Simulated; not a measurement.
**Stress against strain in Bi2Te3**

```xyz
5
Lattice="2.1930 1.2661 10.1657 -2.1930 1.2661 10.1657 0.0000 -2.5323 10.1657" Properties=species:S:1:pos:R:3 pbc="T T T"
Bi    0.0000    0.0000   12.1988
Bi    0.0000    0.0000   18.2982
Te    0.0000    0.0000    0.0000
Te    0.0000    0.0000    6.3891
Te    0.0000    0.0000   24.1079
```

Atom numbers follow the list: Bi1, Bi2, Te3, Te4, Te5.

The cell is COD entry 9011962, as deposited and not checked against the literature; nothing was relaxed.

No spin–orbit coupling, which matters for the heavy atoms here.

Theory: DFT, PBE, all-electron LAPW, scalar-relativistic.

Numerical set-up: a Γ-centred 7×7×7 k mesh, Fermi–Dirac smearing of 0.08 eV, basis error target 1 meV/atom, no spin polarisation.

The strain is applied along the Cartesian axes of the cell as listed (γ is the engineering shear, twice εxy = εyz = εzx). Fractional coordinates are held (clamped ions).

σ is the change of stress from the unstrained cell, whose pressure is 1.92 GPa (positive in compression); in σ tension is positive, so slopes are stress–strain coefficients at that pressure.

Only quantities that a quadratic follows smoothly over the whole series are listed; rougher ones are left out.

```
      γ  σxy (GPa)  σyz (GPa)
-0.0300      -0.14      -1.71
-0.0200      -0.09      -1.13
-0.0100      -0.05      -0.56
 0.0000       0.00       0.00
 0.0200       0.09       1.09
 0.0300       0.13       1.61
```

Q: Fit the series and read off the stiffness at zero strain.

A: Least-squares fits y = p0 + p1 x + p2 x² to the rows give σxy (GPa): p1 = 4.51, p2 = -3.8; σyz (GPa): p1 = 55.4, p2 = -56.

Q: One run, at γ = 0.0100, is withheld. Predict its row.

A: The fits give 0.04, 0.55; the run gave 0.05, 0.55.

Timing: 7 timed runs behind this (inputs of 5 atoms) took 98 s to 5.1 min of wall time each (median 4.6 min), on 2 threads of AMD EPYC 7B13 (Zen 3) or Arm Neoverse V1. Launch command: `dft run input.yaml --threads 2 --pin off --max-ram 6144MiB --backend cpu --events-out ev --progress --plain --runs-dir out`. The hosts were shared, so the times are rough. The program was a development build.
